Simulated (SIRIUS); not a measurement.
# HgS under changes of volume

One of the cells (21.736 Å³/atom); the others are scaled copies at fixed shape and fractional positions:

```
Hg S
1.0
     0.00000    2.79076    2.79076
     2.79076    0.00000    2.79076
     2.79076    2.79076    0.00000
Hg S
1 1
Direct
  0.00000 0.00000 0.00000
  0.50000 0.50000 0.50000
```

Measurements of this composition are mostly on another form, of space group No. 152.

| Property | Result |
| --- | --- |
| Program | SIRIUS 7.12.0 |
| Functional | PBEsol |
| Potentials or basis | GBRV 1.5 PBEsol (ultrasoft) |
| Cutoff | 557 eV |
| Density cutoff | 5442 eV |
| k mesh | 4 × 4 × 4, shifted |
| Occupations | fermi-dirac, width 0.1 eV |
| Spin | collinear spin, ferromagnetic start |
| Starting moments | [0.5, 0.0] μB |

```csv
volume (Å³/atom),energy over the lowest point (meV/atom),pressure (GPa)
20.431,0.00,-0.5
20.866,?,?
21.301,11.56,-3.5
21.736,22.90,-4.7
22.170,37.34,-5.8
22.605,54.48,-6.7
23.040,73.97,-7.5
```

**Question.** What does the run at 20.866 Å³/atom give?

**Answer.** Energy over the lowest point 3.75 meV/atom; pressure -2.1 GPa.

Worked out: A Birch-Murnaghan fit of order 3 (a polynomial in V^(-2/3)) to the other rows has its minimum at 20.29 Å³/atom, just outside them, with B0 = V·E''(V) = 83 GPa and B' = 5.3. It gives 3.74 meV/atom at 20.866 Å³/atom, against the run's 3.75, and -dE/dV = -2.2 GPa, against -2.1.

Energies are extrapolated to zero smearing.

Caveats: all runs use coarse meshes.

Run times: 7 timed runs behind this (PBEsol single point; inputs of 2 atoms) took 37 to 60 s of wall time each (median 54 s), on one thread of Intel Xeon Platinum 8259CL (Skylake/Cascade Lake). The hosts were shared, so the times are rough.
